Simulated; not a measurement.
Relaxed free-standing sheet of PbI2:

```
CELL_PARAMETERS angstrom
4.55186 0.00000 0.00000
-2.27593 3.94203 0.00000
0.00000 0.00000 33.57691
ATOMIC_POSITIONS crystal
I 0.33333 0.66667 0.44327
Pb 0.66667 0.33333 0.50000
I 0.00000 0.00000 0.55673
```

The calculation used DFT PBE+D3(BJ), scalar-relativistic, plane waves, PAW. Plane waves to 420 eV, a k mesh through Γ of 6×6×1 on the computed 3-atom cell and Gaussian smearing (0.02 eV); no spin polarisation. No periodic images along c.

- Band gap on the sampled k points: 2.59 eV
- Least direct gap: 2.93 eV
- Ionisation potential from the Kohn-Sham band edge: 6.33 eV
- Electron affinity from the Kohn-Sham band edge: 3.74 eV
- Bader charges (e): I1 -0.47, Pb2 0.93, I3 -0.47

Path Γ–M–K–Γ, 16 steps a segment, one row in 2; levels in eV from the Fermi level, bands counted among those of the PAW valence electrons:

```
k (1/Å)  point  band 22  band 23  band 24  band 25  band 26  band 27
  0.000      Γ    -1.81    -1.81    -1.65     1.30     2.22     2.22
  0.100           -1.91    -1.79    -1.49     1.43     2.18     2.26
  0.199           -2.15    -1.79    -1.33     1.69     2.18     2.36
  0.299           -2.27    -1.81    -1.31     1.80     2.42     2.48
  0.399           -2.24    -1.84    -1.42     1.86     2.60     2.71
  0.498           -2.20    -1.88    -1.59     1.92     2.69     2.86
  0.598           -2.18    -1.92    -1.76     1.96     2.74     2.90
  0.697           -2.20    -1.95    -1.86     1.98     2.77     2.88
  0.797      M    -2.21    -1.96    -1.88     1.98     2.77     2.88
  0.855           -2.21    -1.98    -1.85     2.02     2.76     2.88
  0.912           -2.20    -2.04    -1.76     2.13     2.71     2.90
  0.970           -2.20    -2.13    -1.66     2.27     2.65     2.94
  1.027           -2.21    -2.19    -1.57     2.41     2.60     3.00
  1.085           -2.26    -2.18    -1.52     2.51     2.56     3.08
  1.142           -2.27    -2.19    -1.49     2.55     2.57     3.17
  1.200           -2.26    -2.20    -1.48     2.55     2.58     3.23
  1.257      K    -2.23    -2.23    -1.48     2.57     2.57     3.25
  1.372           -2.33    -2.15    -1.47     2.50     2.62     3.18
  1.487           -2.40    -2.08    -1.43     2.43     2.62     3.05
  1.602           -2.36    -2.04    -1.38     2.36     2.53     2.90
  1.717           -2.21    -2.04    -1.33     2.26     2.37     2.79
  1.832           -2.04    -2.02    -1.29     2.09     2.20     2.64
  1.947           -1.99    -1.89    -1.31     1.81     2.12     2.43
  2.062           -1.90    -1.82    -1.46     1.47     2.17     2.27
  2.177      Γ    -1.81    -1.81    -1.65     1.30     2.22     2.22
```

Spin-orbit coupling is left out, which matters for the bands of heavy elements. PbI2 comes from a database of computed cells and wasn't matched to a measured crystal.

Run time: the PBE+D3(BJ) single point behind this (3 atoms in its input) took 11 s of wall time on 4 threads of Intel Xeon Platinum 8488C (Sapphire Rapids), with a peak memory of 1.1 GiB. The command was `dft run input.yaml --threads 4 --pin off --max-ram 10240MiB --backend cpu --events-out ev --progress --plain --runs-dir out`. The host was shared, and the program was a development build.
